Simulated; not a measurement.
# Mg2SnO4: the cell at several levels of theory, part 2 of 3

Plane waves.

### Step 3. Relaxing with r2SCAN

It starts from the cell of step 2.

input.yaml

```yaml
crystal:
  lattice:
    - [0.0, 4.3363853328, 4.3363853328]
    - [4.3363853328, 0.0, 4.3363853328]
    - [4.3363853328, 4.3363853328, 0.0]
  atoms:
    - { symbol: Mg, position: [0.625, 0.625, 0.125] }
    - { symbol: Mg, position: [0.625, 0.625, 0.625] }
    - { symbol: Mg, position: [0.125, 0.625, 0.625] }
    - { symbol: Mg, position: [0.625, 0.125, 0.625] }
    - { symbol: Sn, position: [0.25, 0.25, 0.25] }
    - { symbol: Sn, position: [0.0, 0.0, 0.0] }
    - { symbol: O, position: [0.3826647259, 0.8520058224, 0.3826647259] }
    - { symbol: O, position: [0.8520058224, 0.3826647259, 0.3826647259] }
    - { symbol: O, position: [0.3826647259, 0.3826647259, 0.3826647259] }
    - { symbol: O, position: [0.8673352741, 0.8673352741, 0.3979941776] }
    - { symbol: O, position: [0.3826647259, 0.3826647259, 0.8520058224] }
    - { symbol: O, position: [0.8673352741, 0.3979941776, 0.8673352741] }
    - { symbol: O, position: [0.3979941776, 0.8673352741, 0.8673352741] }
    - { symbol: O, position: [0.8673352741, 0.8673352741, 0.8673352741] }
kpoints:
  mp_grid: { grid: [6, 6, 6] }
hamiltonian:
  xc: r2scan
scf:
  occupations: { method: fermi_dirac, width: 0.02 }
relax:
  f_tol: 0.005
  cell: {}
```

Log:

```text
Engine: dft, x86_64-unknown-linux-gnu
Pseudopotentials: kind: paw
Pseudopotential: Mg, paw, valence charge 10, recommended cutoff 500 eV (meta_gga), Mg.paw
Pseudopotential: Sn, paw, valence charge 14, recommended cutoff 500 eV (meta_gga), Sn.paw
Pseudopotential: O, paw, valence charge 6, recommended cutoff 500 eV (meta_gga), O.paw
Functional definition: r2SCAN
  parameter k0 = 0.174
  parameter k1 = 0.065
  parameter a1 = 4.9479
  exchange = r2scan_x(k0 = k0, k1 = k1, a1 = a1)
  correlation = r2scan_c
Crystal: 14 atoms, lattice volume = 163.085 Å³
Basis set: ecut = 500 eV, 4111 PW (Γ), exchange–correlation on 180×180×180 points (64 copies of the dense FFT grid, shifted against one another)
Bands: 72, of which v1, the nominal top of the filled ones, is band 58 counted from 1 (57 counted from 0)
Symmetry: 48 space group operations
Space group: Fd-3m (ITA 227), of the structure as read, at distance tolerance 5.5e-5 Å
k-points: 16 of 216
Non-local potential: Mg, projectors of the file, l = 0: 3, l = 1: 2, l = 2: 1
Non-local potential: Sn, projectors of the file, l = 0: 2, l = 1: 2, l = 2: 2, l = 3: 2
Non-local potential: O, projectors of the file, l = 0: 2, l = 1: 2, l = 2: 1
PAW form: soft (Blöchl's): semilocal exchange-correlation on the pseudo side does not see the compensation charge
PAW frozen core: Mg, regenerated for the run's functional (the file was generated under x = pbe(κ = 0.804, μ = 0.2195149727645171), c = pbe(β = 0.06672455060314922))
PAW frozen core: Sn, regenerated for the run's functional (the file was generated under x = pbe(κ = 0.804, μ = 0.2195149727645171), c = pbe(β = 0.06672455060314922))
PAW frozen core: O, regenerated for the run's functional (the file was generated under x = pbe(κ = 0.804, μ = 0.2195149727645171), c = pbe(β = 0.06672455060314922))
PAW one-centre angular grid: Mg, 302 points (default); XC on 224 Gauss nodes
PAW one-centre angular grid: Sn, 590 points (default); XC on 249 of its mesh's 2787 points in the sphere
PAW one-centre angular grid: O, 302 points (default); XC on 160 Gauss nodes
Initial density: superposition of atomic densities (neutral atoms: chi_scale 0, normalization atom), corrected by the library's trained network
Initial wavefunctions: pseudopotential atomic-orbital guess
Functional: x = r2scan, c = r2scan; τ floored in thin density (d = 2e-4 eV/Å³)
SCF iter   1: F=—  HF=-24344.987547 eV  |F-HF|=—  |Δ(HF+E_count)|=         —  Δρ=1.00e-2  dr2=1.50e-1  dr2_τ=5.15e-1  ethr=1.77e-3  ⟨swp⟩=6.1  Hψ=4519  notcnv=0  defer=23
preconditioner: auto → Resta (q_TF=auto, 2.578 Å⁻¹)  ε∞=3.0  [insulator: Δε(μ)=2.582 eV  Ē_g=18.936 eV  σ=0.020 eV  W_gap=1.00  n_scr=58 (ndim 8)  ℏωp=26.6 eV  f_vac=0.000  D(μ)=0.00/eV (n_scr^D=0)  ε∞_Penn≈3.0]
SCF iter   2: F=—  HF=-24345.297259 eV  |F-HF|=—  |Δ(HF+E_count)|=   3.10e-1  Δρ=5.26e-3  dr2=2.37e-2  dr2_τ=2.83e-3  ethr=1.29e-4  ⟨swp⟩=3.1  Hψ=2202  notcnv=0  defer=112
SCF iter   3: F=—  HF=-24345.295886 eV  |F-HF|=—  |Δ(HF+E_count)|=   1.37e-3  Δρ=1.40e-3  dr2=2.42e-3  dr2_τ=2.23e-4  ethr=2.04e-5  ⟨swp⟩=2.3  Hψ=1630  notcnv=0  defer=32
automatic band count: iteration 3 solves 67 bands in place of 72: the levels show a gap, and the empty bands left out lie too high to hold charge; the band table lists the bands solved (type scf.n_extra_bands for more)
SCF iter   4: F=—  HF=-24345.295880 eV  |F-HF|=—  |Δ(HF+E_count)|=   5.78e-6  Δρ=3.40e-4  dr2=1.10e-4  dr2_τ=2.06e-5  ethr=2.09e-6  ⟨swp⟩=2.2  Hψ=1446  notcnv=0  defer=32
SCF iter   5: F=—  HF=-24345.295503 eV  |F-HF|=—  |Δ(HF+E_count)|=   3.77e-4  Δρ=7.45e-5  dr2=6.65e-6  dr2_τ=7.40e-7  ethr=9.51e-8  ⟨swp⟩=2.0  Hψ=1469  notcnv=0  defer=32
SCF iter   6: F=—  HF=-24345.296127 eV  |F-HF|=—  |Δ(HF+E_count)|=   6.24e-4  Δρ=1.25e-5  dr2=1.34e-7  dr2_τ=2.17e-8  ethr=5.73e-9  ⟨swp⟩=2.1  Hψ=1850  notcnv=0  defer=32
SCF iter   7: F=-24345.296127 eV  HF=-24345.296127 eV  |F-HF|=6.14e-9  |Δ(HF+E_count)|=   1.38e-7  Δρ=3.18e-6  dr2=1.52e-8  dr2_τ=6.21e-10  ethr=8.62e-11  ⟨swp⟩=4.0  Hψ=3627  notcnv=0
SCF 1 converged in 7 iterations: F = -24345.296127 eV  dr2 = 1.52e-8
relax step   1: F+E_penalty+E_count = -24345.29612715 eV  Δ(F+E_penalty+E_count) = +0.000e0 eV  max|allowed force component| = 1.393e-1 eV/Å  Δτ_max = 0.0000 Å  P = -5.514 GPa  Ω = 163.085 Å³  (7 SCF iters, dr2 threshold 1.00e-7 eV, accepted)
Crystal: 14 atoms, lattice volume = 159.337 Å³
Basis set: ecut = 500 eV, 4015 PW (Γ), exchange–correlation on 180×180×180 points (64 copies of the dense FFT grid, shifted against one another)
Initial density: handed on by an earlier stage of this run
Initial wavefunctions: those handed on with the density
iter 1 solved again at ethr=1.76e-5 eV; its pass at ethr=3.10e-3 eV (dr2=2.04e-2 eV) is discarded
SCF iter   1: F=—  HF=-24345.364648 eV  |F-HF|=—  |Δ(HF+E_count)|=         —  Δρ=3.77e-3  dr2=2.01e-2  dr2_τ=5.26e-2  ethr=1.76e-5  ⟨swp⟩=3.2  Hψ=4590  notcnv=0
automatic band count: iteration 1 solves 67 bands in place of 72: the levels show a gap, and the empty bands left out lie too high to hold charge; the band table lists the bands solved (type scf.n_extra_bands for more)
preconditioner: auto → Resta (q_TF=auto, 2.588 Å⁻¹)  ε∞=3.4  [insulator: Δε(μ)=2.724 eV  Ē_g=17.521 eV  σ=0.020 eV  W_gap=1.00  n_scr=58 (ndim 8)  ℏωp=27.0 eV  f_vac=0.000  D(μ)=0.00/eV (n_scr^D=0)  ε∞_Penn≈3.4]
SCF iter   2: F=—  HF=-24345.386031 eV  |F-HF|=—  |Δ(HF+E_count)|=   2.14e-2  Δρ=1.34e-3  dr2=2.92e-3  dr2_τ=3.31e-4  ethr=1.73e-5  ⟨swp⟩=3.2  Hψ=1832  notcnv=0
SCF iter   3: F=—  HF=-24345.386314 eV  |F-HF|=—  |Δ(HF+E_count)|=   2.83e-4  Δρ=5.06e-4  dr2=3.91e-4  dr2_τ=2.08e-5  ethr=2.52e-6  ⟨swp⟩=2.6  Hψ=1711  notcnv=0
SCF iter   4: F=—  HF=-24345.386610 eV  |F-HF|=—  |Δ(HF+E_count)|=   2.97e-4  Δρ=9.54e-5  dr2=1.87e-5  dr2_τ=6.22e-7  ethr=3.37e-7  ⟨swp⟩=2.6  Hψ=1743  notcnv=0
SCF iter   5: F=—  HF=-24345.386613 eV  |F-HF|=—  |Δ(HF+E_count)|=   2.69e-6  Δρ=3.43e-5  dr2=1.71e-6  dr2_τ=9.24e-8  ethr=1.61e-8  ⟨swp⟩=2.0  Hψ=1537  notcnv=0
SCF iter   6: F=-24345.386613 eV  HF=-24345.386613 eV  |F-HF|=7.64e-9  |Δ(HF+E_count)|=   1.46e-7  Δρ=7.51e-6  dr2=4.23e-8  dr2_τ=3.52e-9  ethr=1.21e-9  ⟨swp⟩=4.0  Hψ=3663  notcnv=0
SCF 2 converged in 6 iterations: F = -24345.386613 eV  dr2 = 4.23e-8
relax step   2: F+E_penalty+E_count = -24345.38661301 eV  Δ(F+E_penalty+E_count) = -9.049e-2 eV  max|allowed force component| = 6.428e-2 eV/Å  Δτ_max = 0.0075 Å  P = -1.638 GPa  Ω = 159.337 Å³  energy of the carried Pulay correction = +1.613e-3 eV  (6 SCF iters, dr2 threshold 1.40e-6 eV, accepted)
Crystal: 14 atoms, lattice volume = 157.418 Å³
iter 1 solved again at ethr=4.46e-6 eV; its pass at ethr=3.10e-3 eV (dr2=5.18e-3 eV) is discarded
SCF iter   1: F=—  HF=-24345.395557 eV  |F-HF|=—  |Δ(HF+E_count)|=         —  Δρ=1.60e-3  dr2=5.34e-3  dr2_τ=1.86e-2  ethr=4.46e-6  ⟨swp⟩=2.9  Hψ=4460  notcnv=0
automatic band count: iteration 1 solves 67 bands in place of 72: the levels show a gap, and the empty bands left out lie too high to hold charge; the band table lists the bands solved (type scf.n_extra_bands for more)
preconditioner: auto → Resta (q_TF=auto, 2.593 Å⁻¹)  ε∞=3.4  [insulator: Δε(μ)=2.743 eV  Ē_g=17.570 eV  σ=0.020 eV  W_gap=1.00  n_scr=58 (ndim 8)  ℏωp=27.1 eV  f_vac=0.000  D(μ)=0.00/eV (n_scr^D=0)  ε∞_Penn≈3.4]
SCF iter   2: F=—  HF=-24345.399688 eV  |F-HF|=—  |Δ(HF+E_count)|=   4.13e-3  Δρ=7.91e-4  dr2=1.41e-3  dr2_τ=4.64e-5  ethr=4.46e-6  ⟨swp⟩=2.0  Hψ=1724  notcnv=0
SCF iter   3: F=—  HF=-24345.399635 eV  |F-HF|=—  |Δ(HF+E_count)|=   5.31e-5  Δρ=1.61e-4  dr2=4.15e-5  dr2_τ=5.78e-6  ethr=1.22e-6  ⟨swp⟩=2.0  Hψ=1440  notcnv=0
SCF iter   4: F=—  HF=-24345.399898 eV  |F-HF|=—  |Δ(HF+E_count)|=   2.64e-4  Δρ=6.01e-5  dr2=6.11e-6  dr2_τ=2.35e-7  ethr=3.58e-8  ⟨swp⟩=2.5  Hψ=1465  notcnv=0
SCF iter   5: F=-24345.399899 eV  HF=-24345.399899 eV  |F-HF|=1.97e-8  |Δ(HF+E_count)|=   6.21e-7  Δρ=9.37e-6  dr2=8.08e-8  dr2_τ=9.09e-9  ethr=1.21e-9  ⟨swp⟩=4.2  Hψ=3676  notcnv=0
SCF 3 converged in 5 iterations: F = -24345.399899 eV  dr2 = 8.08e-8
relax step   3: F+E_penalty+E_count = -24345.39989900 eV  Δ(F+E_penalty+E_count) = -1.329e-2 eV  max|allowed force component| = 7.255e-3 eV/Å  Δτ_max = 0.0058 Å  P = +0.056 GPa  Ω = 157.418 Å³  energy of the carried Pulay correction = +2.453e-3 eV  (5 SCF iters, dr2 threshold 1.40e-6 eV, accepted)
Crystal: 14 atoms, lattice volume = 157.456 Å³
iter 1 solved again at ethr=4.80e-9 eV; its pass at ethr=3.10e-3 eV (dr2=5.57e-6 eV) is discarded
SCF iter   1: F=—  HF=-24345.399902 eV  |F-HF|=—  |Δ(HF+E_count)|=         —  Δρ=8.50e-5  dr2=5.51e-6  dr2_τ=5.44e-5  ethr=4.80e-9  ⟨swp⟩=2.0  Hψ=4197  notcnv=0
automatic band count: iteration 1 solves 67 bands in place of 72: the levels show a gap, and the empty bands left out lie too high to hold charge; the band table lists the bands solved (type scf.n_extra_bands for more)
preconditioner: auto → Resta (q_TF=auto, 2.593 Å⁻¹)  ε∞=3.4  [insulator: Δε(μ)=2.728 eV  Ē_g=17.551 eV  σ=0.020 eV  W_gap=1.00  n_scr=58 (ndim 8)  ℏωp=27.1 eV  f_vac=0.000  D(μ)=0.00/eV (n_scr^D=0)  ε∞_Penn≈3.4]
SCF iter   2: F=—  HF=-24345.399907 eV  |F-HF|=—  |Δ(HF+E_count)|=   4.46e-6  Δρ=3.48e-5  dr2=6.21e-7  dr2_τ=1.35e-7  ethr=4.75e-9  ⟨swp⟩=2.0  Hψ=1584  notcnv=0
SCF iter   3: F=—  HF=-24345.399907 eV  |F-HF|=—  |Δ(HF+E_count)|=   1.54e-7  Δρ=1.15e-5  dr2=6.39e-8  dr2_τ=9.92e-9  ethr=5.35e-10  ⟨swp⟩=2.0  Hψ=1424  notcnv=0
SCF iter   4: F=-24345.399907 eV  HF=-24345.399907 eV  |F-HF|=1.46e-9  |Δ(HF+E_count)|=   3.81e-8  Δρ=1.64e-6  dr2=2.81e-9  dr2_τ=2.47e-10  ethr=6.87e-12  ⟨swp⟩=4.1  Hψ=3667  notcnv=0
SCF 4 converged in 4 iterations: F = -24345.399907 eV  dr2 = 2.81e-9
relax step   4: F+E_penalty+E_count = -24345.39990712 eV  Δ(F+E_penalty+E_count) = -8.124e-6 eV  max|allowed force component| = 3.005e-4 eV/Å  Δτ_max = 0.0004 Å  P = -0.002 GPa  Ω = 157.456 Å³  energy of the carried Pulay correction = +2.437e-3 eV  (4 SCF iters, dr2 threshold 7.97e-9 eV, accepted)
Initial wavefunctions: pseudopotential atomic-orbital guess (no wavefunctions were taken with the density)
iter 1 solved again at ethr=2.08e-8 eV; its pass at ethr=3.10e-3 eV (dr2=2.41e-5 eV) is discarded
SCF iter   1: F=—  HF=-24345.396774 eV  |F-HF|=—  |Δ(HF+E_count)|=         —  Δρ=9.39e-5  dr2=1.30e-6  dr2_τ=5.61e-6  ethr=2.08e-8  ⟨swp⟩=4.1  Hψ=8787  notcnv=0
preconditioner: auto → Resta (q_TF=auto, 2.593 Å⁻¹)  ε∞=3.0  [insulator: Δε(μ)=2.728 eV  Ē_g=19.163 eV  σ=0.020 eV  W_gap=1.00  n_scr=58 (ndim 8)  ℏωp=27.1 eV  f_vac=0.000  D(μ)=0.00/eV (n_scr^D=0)  ε∞_Penn≈3.0]
SCF iter   2: F=—  HF=-24345.397178 eV  |F-HF|=—  |Δ(HF+E_count)|=   4.04e-4  Δρ=4.88e-5  dr2=3.76e-7  dr2_τ=4.38e-7  ethr=1.12e-9  ⟨swp⟩=2.6  Hψ=2057  notcnv=0
SCF iter   3: F=—  HF=-24345.397179 eV  |F-HF|=—  |Δ(HF+E_count)|=   8.68e-7  Δρ=7.36e-6  dr2=3.88e-8  dr2_τ=1.13e-8  ethr=3.24e-10  ⟨swp⟩=2.0  Hψ=1664  notcnv=0
SCF iter   4: F=—  HF=-24345.397179 eV  |F-HF|=—  |Δ(HF+E_count)|=   2.30e-9  Δρ=7.71e-7  dr2=2.73e-10  dr2_τ=9.81e-11  ethr=3.35e-11  ⟨swp⟩=2.0  Hψ=1598  notcnv=0
SCF iter   5: F=-24345.397179 eV  HF=-24345.397179 eV  |F-HF|=7.28e-11  |Δ(HF+E_count)|=  6.77e-10  Δρ=2.61e-7  dr2=5.64e-11  dr2_τ=9.26e-12  ethr=1.00e-12  ⟨swp⟩=4.8  Hψ=4013  notcnv=0
SCF 5 converged in 5 iterations: F = -24345.397179 eV  dr2 = 5.64e-11
relax step   5: F+E_penalty+E_count = -24345.39717894 eV  Δ(F+E_penalty+E_count) = +2.728e-3 eV  max|allowed force component| = 2.689e-4 eV/Å  Δτ_max = 0.0000 Å  P = +0.016 GPa  Ω = 157.456 Å³  stress off target by 1.56e-2 GPa  SCF on the basis re-selected at this cell (its energy is not comparable with the rows above)  (5 SCF iters)
basis re-selected at this cell: Δ(F+E_penalty+E_count) = +2.728e-3 eV, ΔP = +0.018 GPa vs the last step (what re-selecting the basis moved, of the pressure what is left beyond the Pulay correction that the steps carried, after the strain that the cell walked since its last selection, with what the two solves' SCF thresholds leave and, on support functions, any second-order correction that the steps lacked; it is no measure of the basis error at this ecutwfc). This SCF's stress stands 1.56e-2 GPa from its target on what of the cell is left free (relax.cell.stress_tol is 5.00e-2 GPa) and its largest allowed force component is 2.69e-4 eV/Å (relax.f_tol is 5.00e-3 eV/Å): within both
SCF converged after 5 iterations
Free energy (F): -24345.397179 eV
Harris-Foulkes:  -24345.397179 eV  (|F-HF|=7.28e-11)
Internal energy: -24345.397179 eV  (E = F + TS)
E sigma→0 (E₀):  -24345.397179 eV
Fermi energy:    8.518186 eV
--- Per-component energies (eV) ---
  E_band       = -1499.832491
  E_kinetic    = 2106.152140
  E_local      = -9792.669273  (includes V_loc(G=0)·N_el)
  E_nonlocal   = 701.062805
  E_hartree    = 3926.471613
  E_xc         = -1448.150490
  E_vxc        = -1218.275491  (∫ρ·V_xc dr)
  E_paw        = -10804.808689  (= ΣΔE_a)
  E_vpaw       = -1227.636638  (= ΣTr[D̂ρ^β])
  E_aug_tail   = 0.008527  (compensation charges beyond the density's cutoff)
  E_vtau       = 78.582180  (kinetic-family band-sum trace: ∫τ·v_τ [+ j·A + Jᵃ·Aᵃ] dr)
  E_ewald      = -9034.574091
  E_core_change = 1.110280  (= ΣΔE_core)
  E_smearing   = -0.000000  (= −TS)
  E_closure    = -0.000000  (closes the sum)
  Σ components = -24345.397179   (vs F -24345.397179, Δ=0.00e0)
--- Forces (eV/Å), atoms counted from 1 ---
  atom   1  Mg     0.00000000    -0.00000000     0.00000000
  atom   2  Mg     0.00000000    -0.00000000     0.00000000
  atom   3  Mg     0.00000000    -0.00000000    -0.00000000
  atom   4  Mg     0.00000000     0.00000000    -0.00000000
  atom   5  Sn     0.00000000    -0.00000000    -0.00000000
  atom   6  Sn     0.00000000     0.00000000     0.00000000
  atom   7  O      0.00026891    -0.00026891     0.00026891
  atom   8  O     -0.00026891     0.00026891     0.00026891
  atom   9  O     -0.00026891    -0.00026891    -0.00026891
  atom  10  O     -0.00026891    -0.00026891     0.00026891
  atom  11  O      0.00026891     0.00026891    -0.00026891
  atom  12  O     -0.00026891     0.00026891    -0.00026891
  atom  13  O      0.00026891    -0.00026891    -0.00026891
  atom  14  O      0.00026891     0.00026891     0.00026891
  max |Σ_I F_I| component: 2.36e-17 eV/Å
--- Stress (GPa, compression-positive) ---
        0.015638      -0.000000      -0.000000
       -0.000000       0.015638      -0.000000
       -0.000000      -0.000000       0.015638
  P = ⅓ Tr σ = 0.0156 GPa (0.156 kbar)
--- Band table (eV; the first three rows and the last of 16) ---
  k-point 0: bands = ["-67.3168", "-67.3124", "-67.3124", "-67.3124", "-32.4990", "-32.4549", "-32.4549", "-32.4549", "-32.4249", "-32.4249", "-32.4183", "-32.4183", "-32.4183", "-32.4070", "-32.4070", "-32.4070", "-13.5697", "-13.5697", "-13.5697", "-13.5526", "-13.5526", "-13.5526", "-13.0314", "-13.0314", "-13.0055", "-13.0055", "-11.3602", "-10.3847", "-9.4460", "-9.4460", "-9.4460", "-9.3164", "-9.3164", "-9.3164", "0.2735", "0.8964", "2.7063", "2.7063", "2.7063", "3.9869", "3.9869", "4.8217", "4.8217", "4.8217", "6.0285", "6.0285", "6.0285", "6.1168", "6.1168", "6.1168", "6.7419", "6.7419", "6.7670", "6.7670", "6.7670", "7.1323", "7.1323", "7.1323", "9.8605", "11.9843", "14.2471", "14.2471", "14.2471", "15.9378", "15.9378", "15.9378", "17.1949", "19.1747", "19.1747", "20.2106", "21.2102", "21.2102"]
  k-point 1: bands = ["-67.3166", "-67.3126", "-67.3124", "-67.3124", "-32.4964", "-32.4554", "-32.4539", "-32.4539", "-32.4246", "-32.4246", "-32.4206", "-32.4184", "-32.4184", "-32.4083", "-32.4083", "-32.4070", "-13.5812", "-13.5685", "-13.5685", "-13.5533", "-13.5533", "-13.5502", "-13.0300", "-13.0300", "-13.0067", "-13.0067", "-11.2727", "-10.3794", "-9.5440", "-9.4398", "-9.4398", "-9.3499", "-9.3270", "-9.3270", "0.4449", "1.0158", "2.8306", "2.8306", "2.8792", "4.0554", "4.0554", "4.5718", "4.8159", "4.8159", "5.7378", "5.9270", "5.9270", "6.0565", "6.0565", "6.1571", "6.5872", "6.5872", "6.6623", "6.7202", "6.7550", "6.7550", "7.1029", "7.1029", "10.3194", "12.1532", "14.3717", "14.3717", "14.4425", "16.0100", "16.2367", "16.2367", "17.5726", "19.3002", "19.3002", "20.0902", "20.8450", "20.9385"]
  k-point 2: bands = ["-67.3160", "-67.3131", "-67.3124", "-67.3124", "-32.4903", "-32.4568", "-32.4518", "-32.4518", "-32.4254", "-32.4234", "-32.4234", "-32.4190", "-32.4190", "-32.4110", "-32.4110", "-32.4070", "-13.6016", "-13.5657", "-13.5657", "-13.5551", "-13.5551", "-13.5476", "-13.0269", "-13.0269", "-13.0096", "-13.0096", "-11.0397", "-10.4249", "-9.7268", "-9.4307", "-9.4217", "-9.4217", "-9.3541", "-9.3541", "0.8676", "1.2543", "3.1714", "3.1714", "3.3223", "4.0493", "4.0722", "4.0722", "4.8819", "4.8819", "5.1833", "5.6906", "5.6906", "5.7835", "5.9068", "5.9068", "6.2688", "6.2864", "6.2864", "6.5954", "6.7873", "6.7873", "7.0080", "7.0080", "11.1432", "12.2478", "14.6203", "14.6203", "15.0638", "16.2794", "16.9241", "16.9241", "18.4447", "18.9703", "19.5028", "19.5028", "20.4846", "20.6966"]
  k-point 15: bands = ["-67.3146", "-67.3146", "-67.3124", "-67.3124", "-32.4730", "-32.4730", "-32.4466", "-32.4466", "-32.4269", "-32.4269", "-32.4215", "-32.4215", "-32.4156", "-32.4156", "-32.4113", "-32.4113", "-13.5976", "-13.5976", "-13.5637", "-13.5637", "-13.5424", "-13.5424", "-13.0181", "-13.0181", "-13.0181", "-13.0181", "-10.5480", "-10.5480", "-9.8780", "-9.8780", "-9.4275", "-9.4275", "-9.2879", "-9.2879", "1.6531", "1.6531", "3.0769", "3.0769", "4.2255", "4.2255", "4.5098", "4.5098", "4.5286", "4.5286", "4.8615", "4.8615", "5.3209", "5.3209", "5.5582", "5.5582", "6.2142", "6.2142", "6.3470", "6.3470", "6.5994", "6.5994", "6.7451", "6.7451", "12.3116", "12.3116", "14.6576", "14.6576", "16.4266", "16.4266", "18.0526", "18.0526", "18.8380", "18.8380", "19.8848", "19.8848", "20.3921", "20.3921"]
--- Relaxed structure (4 steps of the walk, 4 accepted, 1 SCFs on fresh bases) ---
  F+E_penalty+E_count = -24345.39717894 eV   max|allowed force component| = 2.689e-4 eV/Å   (the final SCF, on the basis selected at the relaxed cell)
  cell:  # Å, volume = 157.4557 Å³
    - [3.8215290246716928e-34, 4.28590736892846, 4.28590736892846]
    - [4.28590736892846, 1.2101508578127024e-34, 4.28590736892846]
    - [4.28590736892846, 4.28590736892846, -4.649526980017225e-34]
  atoms:
    - { symbol: Mg, position: [0.625, 0.625, 0.125] }
    - { symbol: Mg, position: [0.625, 0.625, 0.625] }
    - { symbol: Mg, position: [0.125, 0.625, 0.625] }
    - { symbol: Mg, position: [0.625, 0.125, 0.625] }
    - { symbol: Sn, position: [0.25, 0.25, 0.25] }
    - { symbol: Sn, position: [-1.0782302563099663e-19, -3.1476286985446594e-20, 6.451522651626934e-20] }
    - { symbol: O, position: [0.3825746683701456, 0.8522759948895631, 0.38257466837014564] }
    - { symbol: O, position: [0.8522759948895631, 0.3825746683701456, 0.38257466837014564] }
    - { symbol: O, position: [0.3825746683701456, 0.3825746683701456, 0.3825746683701456] }
    - { symbol: O, position: [0.8674253316298544, 0.8674253316298544, 0.39772400511043715] }
    - { symbol: O, position: [0.3825746683701456, 0.3825746683701456, 0.8522759948895631] }
    - { symbol: O, position: [0.8674253316298544, 0.39772400511043715, 0.8674253316298542] }
    - { symbol: O, position: [0.39772400511043715, 0.8674253316298544, 0.8674253316298542] }
    - { symbol: O, position: [0.8674253316298544, 0.8674253316298544, 0.8674253316298544] }
```

It took 13 s on 1 × NVIDIA H100 80GB HBM3 with 2 threads of AMD EPYC 7R13 (Zen 3), shared host; peak host memory 1.2 GiB.

The steps:

```
step  energy change (meV/atom)  largest force (eV/Å)  pressure (GPa)  volume (Å³/atom)
   1                       0.0                0.1393           -5.51            11.649
   2                      -6.5                0.0643           -1.64            11.381
   3                      -7.4                0.0073            0.06            11.244
   4                      -7.4                0.0003            0.00            11.247
   5                      -7.2                0.0003            0.02            11.247
```

Step 5 solves the same cell on a plane-wave basis chosen anew, so the energy can jump there without a move.

The table lists every geometry solved, with passes on a fresh basis, whose energies don't compare exactly with the rows above.

```
                       before   after   change
                a (Å)   8.673   8.572  -1.16 %
     volume (Å³/atom)  11.649  11.247  -3.45 %
shortest distance (Å)   1.993   1.968  -1.23 %
          space group   Fd-3m   Fd-3m     same
```

(Continued in part 3 of 3.)
